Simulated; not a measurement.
Crystal: EuZn2P2.

```
Eu Zn P
1.0
     4.06419    0.00000    0.00000
    -2.03209    3.51969    0.00000
     0.00000    0.00000    6.91073
Eu Zn P
1 2 2
Direct
  0.00000 0.00000 0.00000
  0.33333 0.66667 0.63406
  0.66667 0.33333 0.36594
  0.33333 0.66667 0.27023
  0.66667 0.33333 0.72977
```

The cell is a database's computed one.

| Item | Value |
| --- | --- |
| Program | unnamed code |
| Task | relaxation of cell and atoms |
| Functional | RPBE |
| Dispersion | D4 |
| Potentials or basis | built-in PAW |
| Cutoff | 420 eV (not typed: the program's choice for these potentials) |
| k mesh | 8 × 8 × 4 |
| Occupations | fermi-dirac, width 0.05 eV |
| Spin | collinear spin, ferromagnetic start |
| Starting moments | [7.0, 0.0, 0.0, 0.0, 0.0] μB |

At the start: volume 19.77 Å³/atom.

Problem. How do energy, volume and symmetry change on relaxing?

Solution. It ends after 4 steps and the volume is 19.05 Å³/atom (-3.6 %); space group P-3m1 (No. 164, to 0.05 Å); moment 7.00 μB per cell.

The path:
```tsv
step	energy change (eV)	largest force (eV/Å)	volume (Å³)
1	0.0000	0.1443	98.86
2	-0.0292	0.1861	94.66
3	-0.0340	0.0028	95.26
4	-0.0320	0.0033	95.26
```

Final structure:
```xyz
5
Lattice="4.0283 0.0000 0.0000 -2.0142 3.4886 0.0000 0.0000 0.0000 6.7788" Properties=species:S:1:pos:R:3 pbc="T T T"
Eu    0.0000    0.0000    0.0000
Zn    0.0000    2.3257    4.2945
Zn    2.0142    1.1629    2.4843
P     0.0000    2.3257    1.8010
P     2.0142    1.1629    4.9777
```

Caveat: the plane-wave basis is chosen anew once the cell has moved, so the energies of steps on either side of that aren't comparable; a cell with one magnetic atom can't hold antiferromagnetic order, which such compounds often take; without U or exact exchange the f levels are misplaced, which can close gaps and shift moments and volumes; pairwise dispersion overbinds metals, which lowers pressure and volume; the PAW data sets come from PBE, with cores solved anew for the run's functional, which leaves a small shift of forces and pressure.

Timing: the RPBE+D4 cell relaxation behind this (5 atoms in its input) took 81 s of wall time on 2 threads of Intel Xeon at 2.5 GHz (Skylake/Cascade Lake), with a peak memory of 0.58 GiB. Command: `dft run input.yaml --threads 2 --pin off --max-ram 5632MiB --backend cpu --events-out ev --progress --plain --runs-dir out`. The host was shared, so the time is rough. The program was a development build.
